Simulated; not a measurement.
MgRh, DFT, PBE, all-electron PAW with datasets made for the crystal, scalar-relativistic, run on 1 thread of Intel(R) Xeon(R) 6975P-C (Granite Rapids) on a shared host.

The cell is COD entry 1539836, as deposited and not checked against the literature; nothing was relaxed. The listed cell was then made from it by scaling, straining or moving an atom.

Command: `dft run input.yaml --threads 1 --pin off --max-ram 2048MiB --backend cpu --events-out ev --progress --plain --runs-dir out`

```yaml
crystal:
  lattice:
    - [3.068208, 0.0, 0.0]
    - [0.0, 3.068208, 0.0]
    - [0.0, 0.0, 3.0992]
  atoms:
    - { symbol: Mg, position: [0.0, 0.0, 0.0] }
    - { symbol: Rh, position: [0.5, 0.5, 0.5] }
kpoints:
  mp_grid: { grid: [13, 13, 13] }
scf:
  occupations: { method: fermi_dirac, width: 0.05 }
hamiltonian:
  xc: pbe
  pseudopotentials: { kind: all_electron, datasets: crystal }
output:
  forces: true
  stress: true
  eigenvalues: true
  efg: { contact_densities: true }
```

(1) How large is the problem that the program sets up?

(2) Estimate the wall time and the peak memory.

(3) And the same cell and mesh by all-electron LAPW, asked for forces, stress, eigenvalues, on the same hardware?

## Answers

(1) 196 irreducible k-points, 257 plane waves at Γ, 18 bands.

(2) 14 s of wall time for 12 SCF iterations, with a peak of 0.66 GiB. Times on shared machines scatter by tens of per cent.

(3) 20 s, peak memory 0.72 GiB.
